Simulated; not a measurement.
# Fe2B (I4/mcm): settings compared

One crystal, Fe2B, is run at these levels: LDA, r2SCAN; tasks: relaxation of cell and atoms.

Program: an electronic-structure code. These are calculated values, not measurements. Logs are shortened: lines on timing, memory, paths and dates and some standing lists are left out, and cuts for length are marked.

## Step 1: The crystal as given

The structure is tetragonal, space group I4/mcm (No. 140). Conventional cell: a = 5.099 Å, b = 5.099 Å, c = 4.240 Å, α = 90.00°, β = 90.00°, γ = 90.00°. Around Fe (site symmetry m2m) lie 4 B at 2.18 Å and 3 Fe at 2.41 to 2.43 Å. Around B (site symmetry 422) lie 2 B at 2.12 Å and 8 Fe at 2.18 Å.

## Step 2: Relaxation of cell and atoms, LDA, collinear spin, ferromagnetic start

Input file input.yaml:

```yaml
crystal:
  lattice:
    - [-2.5495, 2.5495, 2.12]
    - [2.5495, -2.5495, 2.12]
    - [2.5495, 2.5495, -2.12]
  atoms:
    - { symbol: Fe, position: [0.667, 0.833, 0.5], spin: 3.0 }
    - { symbol: Fe, position: [0.833, 0.333, 0.166], spin: 3.0 }
    - { symbol: Fe, position: [0.333, 0.167, 0.5], spin: 3.0 }
    - { symbol: Fe, position: [0.167, 0.667, 0.834], spin: 3.0 }
    - { symbol: B, position: [0.25, 0.25, 0.0] }
    - { symbol: B, position: [0.75, 0.75, 0.0] }
hamiltonian:
  xc: lda
  pseudopotentials: { kind: paw }
magnetization:
  spin_polarized: true
kpoints:
  mp_grid: { grid: [8, 8, 8] }
scf:
  occupations: { method: fermi_dirac, width: 0.05 }
output:
  forces: true
  stress: true
  eigenvalues: true
relax:
  f_tol: 0.01
  max_steps: 40
  cell: { stress_tol: 0.05 }
```

Potentials or basis: built-in PAW.

The run is started by

```console
> dft run input.yaml --threads 2 --pin off --max-ram 5632MiB --backend cpu --events-out ev --progress --plain --runs-dir out
```

The program printed:

```text
Warning: RAYON_NUM_THREADS=2 ignored (pool sized by the plan → 2); use --threads N
Engine: dft, aarch64-unknown-linux-gnu
Pseudopotentials: kind: paw
Pseudopotential: Fe, paw, valence charge 16, recommended cutoff 420 eV (normal), Fe.paw
Pseudopotential: B, paw, valence charge 3, recommended cutoff 420 eV (normal), B.paw
Functional definition: SPW92
  exchange = slater_x
  correlation = pw_c
Crystal: 6 atoms, lattice volume = 55.120 Å³
Basis set: ecut = 420 eV, 1039 PW (Γ)
Bands: 50, of which v1, the nominal top of the filled ones, is band 35 counted from 1 (34 counted from 0)
Symmetry: 16 space group operations
Space group: I4/mcm (ITA 140), of the structure as read, at distance tolerance 3.8e-5 Å
Magnetic group: BNS 140.541 (UNI 1201), of the structure as read, at distance tolerance 3.8e-5 Å
k-points: 59 of 512
Non-local potential: Fe, projectors of the file, l = 0: 3, l = 1: 2, l = 2: 3, l = 3: 1
Non-local potential: B, projectors of the file, l = 0: 2, l = 1: 2, l = 2: 1
PAW form: soft (Blöchl's): semilocal exchange-correlation on the pseudo side does not see the compensation charge
PAW frozen core: Fe, regenerated for the run's functional, and the local potential with it (the file was generated under x = pbe(κ = 0.804, μ = 0.2195149727645171), c = pbe(β = 0.06672455060314922))
PAW frozen core: B, regenerated for the run's functional, and the local potential with it (the file was generated under x = pbe(κ = 0.804, μ = 0.2195149727645171), c = pbe(β = 0.06672455060314922))
PAW one-centre angular grid: Fe, 590 points (default); XC on 64 Gauss nodes
PAW one-centre angular grid: B, 110 points (default); XC on 64 Gauss nodes
Initial density: superposition of atomic densities (chi_scale 0.1, normalization cell)
Starting moments: Σ|m| = 12 μB on 4 of 6 sites
Initial wavefunctions: pseudopotential atomic-orbital guess
Functional: x = slater, c = lda
SCF iter   1: F=—  HF=-17982.289464 eV  |F-HF|=—  |Δ(HF+E_count)|=         —  Δρ=1.06e-1 (↑1.06e-1 ↓7.29e-2)  dr2=1.37e1  dr2_m=4.41e-1  M=9.530 μB ∫|m|=10.157 μB  β_m=0.30  ethr=3.10e-3  ⟨swp⟩=5.7  Hψ=19270  notcnv=0  defer=7
Mixer restart at iter 1: flushing history
preconditioner: auto → Kerker (q_TF=auto, 2.839 Å⁻¹)  [metal: Δε(μ)=0.021 eV  Ē_g=9.003 eV  σ=0.050 eV  W_gap=0.10  n_scr=16 (ndim 8)  ℏωp=30.8 eV  f_vac=0.000  D(μ)=2.91/eV (n_scr^D=18)]
spin=Collinear: Kerker preconditioning applied to the charge; magnetization (m = ρ↑ − ρ↓) channel mixes plain (no charge-response kernel on spin).
SCF iter   2: F=—  HF=-17978.312368 eV  |F-HF|=—  |Δ(HF+E_count)|=    3.98e0  Δρ=3.86e-2 (↑3.86e-2 ↓2.74e-2)  dr2=1.79e0  dr2_m=1.79e-1  M=9.445 μB ∫|m|=10.141 μB  β_m=0.37  ethr=3.10e-3  ⟨swp⟩=3.5  Hψ=11995  notcnv=0  defer=583
SCF iter   3: F=—  HF=-17979.211820 eV  |F-HF|=—  |Δ(HF+E_count)|=   8.99e-1  Δρ=1.88e-2 (↑1.53e-2 ↓1.88e-2)  dr2=5.79e-2  dr2_m=1.22e-1  M=9.087 μB ∫|m|=9.840 μB  β_m=0.60  ethr=2.56e-3  ⟨swp⟩=2.0  Hψ=7535  notcnv=0  defer=595
SCF iter   4: F=—  HF=-17981.055618 eV  |F-HF|=—  |Δ(HF+E_count)|=         —  Δρ=5.42e-2 (↑5.42e-2 ↓4.72e-2)  dr2=3.24e-2  dr2_m=1.29e0  M=7.357 μB ∫|m|=8.049 μB  β_m=1.00  ethr=8.27e-5  ⟨swp⟩=3.0  Hψ=12091  notcnv=0  defer=614
Mixer restart at iter 4: flushing history
SCF iter   5: F=—  HF=-17981.429073 eV  |F-HF|=—  |Δ(HF+E_count)|=   3.73e-1  Δρ=2.33e-2 (↑1.73e-2 ↓2.33e-2)  dr2=7.21e-1  dr2_m=5.45e-3  M=7.226 μB ∫|m|=7.930 μB  β_m=0.60  ethr=7.14e-5  ⟨swp⟩=2.5  Hψ=11760  notcnv=0  defer=614
SCF iter   6: F=—  HF=-17981.465450 eV  |F-HF|=—  |Δ(HF+E_count)|=   3.64e-2  Δρ=2.02e-2 (↑2.02e-2 ↓9.30e-3)  dr2=4.68e-2  dr2_m=9.64e-2  M=6.881 μB ∫|m|=7.536 μB  β_m=0.55  ethr=7.14e-5  ⟨swp⟩=3.1  Hψ=13404  notcnv=0  defer=614
SCF iter   7: F=—  HF=-17981.406159 eV  |F-HF|=—  |Δ(HF+E_count)|=   5.93e-2  Δρ=7.64e-3 (↑3.97e-3 ↓7.64e-3)  dr2=3.00e-2  dr2_m=1.37e-2  M=6.963 μB ∫|m|=7.627 μB  β_m=0.77  ethr=6.68e-5  ⟨swp⟩=2.7  Hψ=11574  notcnv=0  defer=638
SCF iter   8: F=—  HF=-17981.401177 eV  |F-HF|=—  |Δ(HF+E_count)|=   4.98e-3  Δρ=3.55e-3 (↑3.55e-3 ↓9.33e-4)  dr2=2.58e-3  dr2_m=2.17e-3  M=6.873 μB ∫|m|=7.521 μB  β_m=0.89  ethr=4.28e-5  ⟨swp⟩=2.0  Hψ=9171  notcnv=0  defer=638
SCF iter   9: F=—  HF=-17981.401769 eV  |F-HF|=—  |Δ(HF+E_count)|=   5.92e-4  Δρ=1.42e-3 (↑1.42e-3 ↓5.68e-4)  dr2=1.49e-3  dr2_m=9.87e-5  M=6.877 μB ∫|m|=7.523 μB  β_m=0.86  ethr=3.69e-6  ⟨swp⟩=1.7  Hψ=7269  notcnv=0  defer=630
[... 111 lines left out ...]
SCF iter   8: F=-17981.870251 eV  HF=-17981.870251 eV  |F-HF|=3.64e-12  |Δ(HF+E_count)|=  7.28e-12  Δρ=1.96e-8 (↑1.96e-8 ↓1.36e-8)  dr2=4.66e-13  dr2_m=7.05e-15  M=5.068 μB ∫|m|=5.477 μB  ethr=1.00e-12  ⟨swp⟩=2.5  Hψ=15974  notcnv=0
SCF 8 converged in 8 iterations: F = -17981.870251 eV  dr2 = 4.66e-13
relax step   8: F+E_penalty+E_count = -17981.87025116 eV  Δ(F+E_penalty+E_count) = +2.224e-5 eV  max|allowed force component| = 1.888e-3 eV/Å  Δτ_max = 0.0000 Å  P = +0.009 GPa  Ω = 49.464 Å³  stress off target by 2.63e-2 GPa  SCF on the basis re-selected at this cell (its energy is not comparable with the rows above)  (8 SCF iters)
basis re-selected at this cell: Δ(F+E_penalty+E_count) = +2.224e-5 eV, ΔP = -0.001 GPa vs the last step (what re-selecting the basis moved, of the pressure what is left beyond the Pulay correction that the steps carried, after the strain that the cell walked since its last selection, with what the two solves' SCF thresholds leave and, on support functions, any second-order correction that the steps lacked; it is no measure of the basis error at this ecutwfc). This SCF's stress stands 2.63e-2 GPa from its target on what of the cell is left free (relax.cell.stress_tol is 5.00e-2 GPa) and its largest allowed force component is 1.89e-3 eV/Å (relax.f_tol is 1.00e-2 eV/Å): within both
SCF converged after 8 iterations
Magnetization: 5.0677 μB (37.5338 up, 32.4662 down)
Absolute magnetization: 5.4779 μB (∫|ρ↑−ρ↓|, with the PAW one-centre terms)
Spin contamination: 0.0471 ħ² per cell (⟨S²⟩ above its minimum at these occupations)
Per-site moments (μB) at R_I (Å): [(1.2676314453113469, 0.8688599314430772), (1.267631445311347, 0.8688599314430769), (1.267631445311347, 0.8688599314430769), (1.2676314453113473, 0.8688599314430769), (-0.059706691442198645, 0.8399649067859821), (-0.05970669144219866, 0.8399649067859821)]
Free energy (F): -17981.870251 eV
Harris-Foulkes:  -17981.870251 eV  (|F-HF|=3.64e-12)
Internal energy: -17981.821280 eV  (E = F + TS)
E sigma→0 (E₀):  -17981.845765 eV
Entropy (-TS):   -0.048971 eV (-8.162 meV/atom)
Fermi energy:    20.381937 eV
--- Per-component energies (eV) ---
  E_band       = -668.055324
  E_kinetic    = 1528.464969
  E_local      = -8302.538472  (includes V_loc(G=0)·N_el)
  E_nonlocal   = 896.881428
  E_hartree    = 3546.214384
  E_xc         = -544.016214
  E_vxc        = -697.629570  (∫ρ·V_xc dr)
  E_paw        = -5358.558831  (= ΣΔE_a)
  E_vpaw       = -1185.665346  (= ΣTr[D̂ρ^β])
  E_aug_tail   = 0.002823  (compensation charges beyond the density's cutoff)
  E_ewald      = -9749.969178
  E_core_change = 1.697811  (= ΣΔE_core)
  E_smearing   = -0.048971  (= −TS)
  E_closure    = -0.000000  (closes the sum)
  Σ components = -17981.870251   (vs F -17981.870251, Δ=0.00e0)
--- Forces (eV/Å), atoms counted from 1 ---
  atom   1  Fe     0.00188795    -0.00188795     0.00000000
  atom   2  Fe     0.00188795     0.00188795     0.00000000
  atom   3  Fe    -0.00188795     0.00188795     0.00000000
  atom   4  Fe    -0.00188795    -0.00188795     0.00000000
  atom   5  B     -0.00000000     0.00000000     0.00000000
  atom   6  B      0.00000000     0.00000000     0.00000000
  max |Σ_I F_I| component: 2.78e-17 eV/Å
--- Stress (GPa, compression-positive) ---
        0.000933       0.000000       0.000000
        0.000000       0.000933       0.000000
        0.000000       0.000000       0.026292
  P = ⅓ Tr σ = 0.0094 GPa (0.094 kbar)
--- Band table (eV; the first three rows and the last of 118) ---
  k-point 0 ↑: bands = ["-66.8140", "-66.7419", "-66.6778", "-66.6778", "-33.3789", "-33.3151", "-33.3151", "-33.3108", "-33.3105", "-33.3105", "-33.2413", "-33.1625", "-33.1240", "-32.9573", "-32.9443", "-32.9443", "7.6380", "13.5193", "15.0207", "15.1235", "15.4439", "15.4439", "16.1089", "16.3039", "16.3039", "16.5585", "16.5585", "16.9571", "18.0732", "18.3668", "18.4563", "18.7835", "18.7835", "19.2861", "19.7539", "19.7539", "20.2700", "21.4119", "22.5176", "22.5176", "24.1205", "24.1205", "25.3140", "25.8281", "26.2783", "30.0353", "30.1307", "30.1307", "30.4095", "32.3789"]
  k-point 1 ↑: bands = ["-66.8101", "-66.7420", "-66.6815", "-66.6778", "-33.3764", "-33.3384", "-33.3268", "-33.3152", "-33.3104", "-33.2708", "-33.2334", "-33.1694", "-33.1093", "-32.9602", "-32.9599", "-32.9450", "7.8065", "13.5937", "14.5540", "14.6735", "15.7737", "15.7762", "16.1570", "16.2500", "16.2783", "16.4645", "16.6157", "16.9004", "18.1324", "18.3812", "18.4764", "18.6088", "18.7086", "19.4275", "19.7381", "19.8692", "20.2886", "21.2917", "21.8903", "22.5951", "23.8541", "24.0529", "25.4894", "26.1197", "27.0890", "29.3603", "30.3459", "30.7647", "31.3867", "32.4672"]
  k-point 2 ↑: bands = ["-66.8000", "-66.7417", "-66.6919", "-66.6779", "-33.3647", "-33.3503", "-33.3486", "-33.3152", "-33.3052", "-33.2366", "-33.2214", "-33.1837", "-33.0764", "-32.9980", "-32.9693", "-32.9471", "8.2792", "13.6725", "13.8009", "14.2643", "15.5931", "16.1083", "16.1932", "16.2152", "16.2859", "16.4960", "16.7619", "16.8516", "18.2451", "18.3641", "18.5152", "18.5234", "18.5372", "19.6156", "19.6807", "20.0507", "20.3361", "20.9970", "21.1864", "22.5989", "23.2746", "23.9384", "25.6762", "26.8323", "28.1549", "29.4982", "30.8969", "31.5447", "31.8134", "32.2816"]
  k-point 58 ↓: bands = ["-65.2435", "-65.2435", "-65.2291", "-65.2277", "-32.0941", "-31.9470", "-31.8891", "-31.8449", "-31.7632", "-31.7632", "-31.7187", "-31.6364", "-31.6111", "-31.6111", "-31.5792", "-31.5792", "10.5923", "12.8695", "13.5945", "13.5945", "15.9382", "16.4323", "16.4323", "16.9031", "17.4778", "18.0658", "18.5010", "18.5946", "18.7390", "18.7390", "19.4741", "19.7297", "20.1686", "20.1686", "20.9542", "21.4440", "21.4440", "21.5528", "21.7966", "21.7966", "22.0099", "23.5525", "27.9845", "27.9845", "30.4435", "32.0126", "32.8925", "32.8925", "33.4579", "34.4552"]
--- Relaxed structure (6 steps of the walk, 6 accepted, 2 SCFs on fresh bases) ---
  F+E_penalty+E_count = -17981.87025116 eV   max|allowed force component| = 1.888e-3 eV/Å   (the final SCF, on the basis selected at the relaxed cell)
  cell:  # Å, volume = 49.4639 Å³
    - [-2.464310541320603, 2.464310541320603, 2.0362785619054113]
    - [2.464310541320603, -2.464310541320603, 2.0362785619054113]
    - [2.464310541320603, 2.464310541320603, -2.0362785619054113]
  atoms:
    - { symbol: Fe, position: [0.6634897901226364, 0.8365102098773636, 0.5] }
    - { symbol: Fe, position: [0.8365102098773637, 0.3365102098773636, 0.1730204197547273] }
    - { symbol: Fe, position: [0.3365102098773637, 0.1634897901226364, 0.5000000000000001] }
    - { symbol: Fe, position: [0.16348979012263642, 0.6634897901226364, 0.8269795802452728] }
    - { symbol: B, position: [0.25, 0.25, 2.835071379971254e-20] }
    - { symbol: B, position: [0.75, 0.75, 2.835071379971253e-20] }
```

Wall time 2 min (2 threads of Arm Neoverse V1, shared host); peak memory 0.53 GiB.

What came out:

- Free energy: -17981.8703 eV
- Relaxed volume: 8.24 Å³/atom
- Relaxed cell: a = 4.036 Å, b = 4.036 Å, c = 4.036 Å, α = 104.74°, β = 104.74°, γ = 119.41°
- Space group after relaxing (to 0.05 Å): I4/mcm (No. 140)
- Energy gained by relaxing: 78.1 meV/atom
- Ionic steps: 8
- Pressure after relaxing: 0.0 GPa
- Band gap on the k mesh: none (metal or under the smearing width)
- Net moment: 5.07 μB per cell
- Absolute moment: 5.48 μB per cell
- Site moments: Fe +1.27; B -0.06 μB

Forces on the atoms (eV/Å):
```
Fe   0.002 -0.002  0.000
Fe   0.002  0.002  0.000
Fe  -0.002  0.002  0.000
Fe  -0.002 -0.002  0.000
B    0.000  0.000  0.000
B    0.000  0.000  0.000
```

Step by step:
```
step  energy change (eV)  largest force (eV/Å)  volume (Å³)
   1              0.0000                0.0089        55.12
   2             -0.3520                0.0694        52.16
   3             -0.4638                0.0494        48.78
   4             -0.4738                0.0089        49.50
   5             -0.4739                0.0074        49.48
   6             -0.4688                0.0080        49.48
   7             -0.4689                0.0027        49.46
   8             -0.4689                0.0027        49.46
```

Final structure:
```xyz
6
Lattice="-2.4643 2.4643 2.0363 2.4643 -2.4643 2.0363 2.4643 2.4643 -2.0363" Properties=species:S:1:pos:R:3 pbc="T T T"
Fe    1.6585    0.8058    2.0363
Fe   -0.8058    1.6585    2.0363
Fe    0.8058    1.6585    0.0000
Fe    3.2701    0.8058    0.0000
B     0.0000    0.0000    1.0181
B     0.0000    0.0000    3.0544
```

Caveat: the plane-wave basis is chosen anew once the cell has moved, so the energies of steps on either side of that aren't comparable; the PAW data sets come from PBE, with cores solved anew for the run's functional, which leaves a small shift of forces and pressure.

## Step 3: Relaxation of cell and atoms, r2SCAN, collinear spin, ferromagnetic start

Changes to input.yaml since step 2:

```diff
@@ -13,3 +13,3 @@
 hamiltonian:
-  xc: lda
+  xc: r2scan
   pseudopotentials: { kind: paw }
```

Potentials or basis: built-in PAW.

The run is started by

```console
> dft run input.yaml --threads 2 --pin off --max-ram 5632MiB --backend cpu --events-out ev --progress --plain --runs-dir out
```

It took 2.5 min on 2 threads of Arm Neoverse V1, shared host; peak memory 0.73 GiB.

The run converged. Its results:

| Item | Value |
| --- | --- |
| Free energy | -18258.1508 eV |
| Relaxed volume | 9.14 Å³/atom |
| Relaxed cell | a = 4.177 Å, b = 4.177 Å, c = 4.177 Å, α = 104.86°, β = 104.86°, γ = 119.16° |
| Space group after relaxing (to 0.05 Å) | I4/mcm (No. 140) |
| Energy gained by relaxing | 0.2 meV/atom |
| Ionic steps | 4 |
| Pressure after relaxing | 0.0 GPa |
| Band gap on the k mesh | none (metal or under the smearing width) |
| Net moment | 9.26 μB per cell |
| Absolute moment | 10.79 μB per cell |
| Site moments | Fe +2.45; B -0.18 μB |

Stress tensor (GPa, compression positive):
```
 0.04  0.00  0.00
 0.00  0.04  0.00
 0.00  0.00 -0.05
```

Step by step:
```csv
step,energy change (eV),largest force (eV/Å),volume (Å³)
1,0.0000,0.0462,55.12
2,-0.0009,0.0333,54.99
3,-0.0014,0.0008,54.87
4,-0.0012,0.0008,54.87
```

Final structure:
```
Fe B
1.0
    -2.54675    2.54675    2.11488
     2.54675   -2.54675    2.11488
     2.54675    2.54675   -2.11488
Fe B
4 2
Direct
  0.66741 0.83259 0.50000
  0.83259 0.33259 0.16519
  0.33259 0.16741 0.50000
  0.16741 0.66741 0.83481
  0.25000 0.25000 0.00000
  0.75000 0.75000 0.00000
```

Levels at points of the mesh, in eV from the Fermi level:
Spin up:
| k point | band 37 | band 38 | band 39 | band 40 | band 41 | band 42 | band 43 | band 44 |
| --- | --- | --- | --- | --- | --- | --- | --- | --- |
| (0.00, 0.00, 0.00) | -1.55 | -0.45 | 0.87 | 0.87 | 2.67 | 2.67 | 3.80 | 3.92 |
| (0.00, 0.00, -0.50) | -1.53 | -1.35 | -0.03 | 0.70 | 1.25 | 1.86 | 4.86 | 6.54 |
| (0.00, -0.50, 0.00) | -1.41 | -1.41 | -1.31 | -1.31 | 1.50 | 1.50 | 5.98 | 5.98 |
| (-0.50, -0.50, -0.50) | -1.70 | -1.32 | -1.16 | -1.00 | -1.00 | 0.92 | 6.44 | 6.44 |
Spin down:
| k point | band 28 | band 29 | band 30 | band 31 | band 32 | band 33 |
| --- | --- | --- | --- | --- | --- | --- |
| (0.00, 0.00, 0.00) | -2.28 | -0.41 | 0.04 | 0.13 | 0.77 | 0.77 |
| (0.00, 0.00, -0.50) | -1.82 | -0.19 | -0.08 | -0.06 | 0.34 | 0.67 |
| (0.00, -0.50, 0.00) | -1.75 | -1.42 | -1.42 | 0.55 | 0.55 | 1.37 |
| (-0.50, -0.50, -0.50) | -1.14 | -1.09 | -0.98 | -0.01 | 0.54 | 0.67 |

Caveat: the magnetic or orbital state may not be the lowest; the plane-wave basis is chosen anew once the cell has moved, so the energies of steps on either side of that aren't comparable; the PAW data sets come from PBE, with cores solved anew for the run's functional, which leaves a small shift of forces and pressure.
